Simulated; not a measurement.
Input and command of a plane-wave DFT calculation:

```yaml
crystal:
  lattice:
    - [4.876118897, 4.876118897, 4.876118897]
    - [-4.876118897, -4.876118897, 4.876118897]
    - [4.876118897, -4.876118897, -4.876118897]
  atoms:
    - { symbol: Be, position: [0.75, 0.25, 0.0] }
    - { symbol: Be, position: [0.0, 0.0, 0.0] }
    - { symbol: Be, position: [0.75, 0.5, 0.75] }
    - { symbol: Be, position: [0.0, 0.25, 0.75] }
    - { symbol: Be, position: [0.25, 0.0, 0.75] }
    - { symbol: Be, position: [0.25, 0.75, 0.0] }
    - { symbol: Be, position: [0.5, 0.5, 0.0] }
    - { symbol: Be, position: [0.75, 0.0, 0.25] }
    - { symbol: Be, position: [0.75, 0.75, 0.5] }
    - { symbol: Be, position: [0.0, 0.5, 0.5] }
    - { symbol: Be, position: [0.25, 0.25, 0.5] }
    - { symbol: Be, position: [0.5, 0.0, 0.5] }
    - { symbol: Be, position: [0.5, 0.75, 0.75] }
    - { symbol: Be, position: [0.0, 0.75, 0.25] }
    - { symbol: Be, position: [0.25, 0.5, 0.25] }
    - { symbol: Be, position: [0.5, 0.25, 0.25] }
    - { symbol: O, position: [0.75, 0.25, 0.75] }
    - { symbol: S, position: [0.0, 0.0, 0.75] }
    - { symbol: S, position: [0.75, 0.5, 0.5] }
    - { symbol: S, position: [0.0, 0.25, 0.5] }
    - { symbol: S, position: [0.25, 0.0, 0.5] }
    - { symbol: S, position: [0.25, 0.75, 0.75] }
    - { symbol: S, position: [0.5, 0.5, 0.75] }
    - { symbol: S, position: [0.75, 0.0, 0.0] }
    - { symbol: S, position: [0.75, 0.75, 0.25] }
    - { symbol: S, position: [0.0, 0.5, 0.25] }
    - { symbol: S, position: [0.25, 0.25, 0.25] }
    - { symbol: S, position: [0.5, 0.0, 0.25] }
    - { symbol: S, position: [0.5, 0.75, 0.5] }
    - { symbol: S, position: [0.0, 0.75, 0.0] }
    - { symbol: S, position: [0.25, 0.5, 0.0] }
    - { symbol: S, position: [0.5, 0.25, 0.0] }
  host:
    lattice:
      - [0.0, 2.4380594485, 2.4380594485]
      - [2.4380594485, 0.0, 2.4380594485]
      - [2.4380594485, 2.4380594485, 0.0]
    atoms:
      - { symbol: Be, position: [0.0, 0.0, 0.0] }
      - { symbol: S, position: [0.75, 0.75, 0.75] }
basis:
  ecutwfc: 420
  xc_grid: 2
kpoints:
  mp_grid: { grid: [2, 2, 2], shift: [0.5, 0.5, 0.5] }
hamiltonian:
  xc: pbe
scf:
  occupations: { method: gaussian, width: 0.01 }
output:
  forces: true
  stress: false
  eigenvalues: true
  charged_corrections:
    defect_position: [0.75, 0.25, 0.75]
    epsilon: [[7.282, 0.0, 0.0], [0.0, 7.282, 0.0], [0.0, 0.0, 7.282]]
  write_density: true
  write_potential: true
  elf: true
  volumetric_format: npy
relax:
  adjacent_minimum: "off"
  f_tol: 0.025
  max_steps: 45
```

```bash
dft run input.yaml --threads 4 --pin off --max-ram 6144MiB --backend cpu --events-out ev --progress --plain --runs-dir out
```

Processor: Arm Neoverse V1, 4 threads, on a host shared with other jobs.

Estimate time, memory and problem size.

About 23 s on 4 threads of Arm Neoverse V1, with other jobs on the host, peak memory 0.8 GiB. It solves 96 bands at 2 k points (the mesh reduced by the symmetry that the task leaves, which can be less than the crystal's) with about 8949 plane waves, in 29 SCF iterations over 5 ionic steps.
